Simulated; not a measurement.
Crystal: ThS.

```
Th S
1.0
     0.00000    2.84100    2.84100
     2.84100    0.00000    2.84100
     2.84100    2.84100    0.00000
Th S
1 1
Direct
  0.00000 0.00000 0.00000
  0.50000 0.50000 0.50000
```

Base run:

| Property | Result |
| --- | --- |
| Program | unnamed code |
| Functional | RPBE |
| Potentials or basis | built-in PAW |
| Cutoff | 420 eV (not typed: the program's choice for these potentials) |
| k mesh | 8 × 8 × 8 |
| Occupations | fermi-dirac, width 0.05 eV |
| Spin | no spin polarisation |

Its results: band gap on the k mesh none (metal or under the smearing width); pressure 4.3 GPa.

**Question.** After a change of settings the same cell gave: band gap on the k mesh none (metal or under the smearing width); pressure 3.7 GPa. Which change was it?
A. functional from RPBE to revPBE
B. functional from RPBE to LDA
C. functional from RPBE to PBEsol

**Answer.** A.

Caveats: spin-orbit coupling is left out, which moves the levels of the heavy elements; the PAW data sets come from PBE, with cores solved anew for the run's functional, which leaves a small shift of forces and pressure.

Runs at the PBE level aren't shown here.

Cost: 5 timed runs behind this (inputs of 2 atoms) took 1.7 to 2.8 s of wall time each (median 1.8 s), on 2 threads of Arm Neoverse V2. For example: revPBE band structure, 1.7 s; LDA band structure, 1.7 s; PBEsol band structure, 1.8 s; RPBE band structure, 2.5 s. This isn't a like-for-like benchmark. The hosts were shared, so the times are rough. The program was a development build.
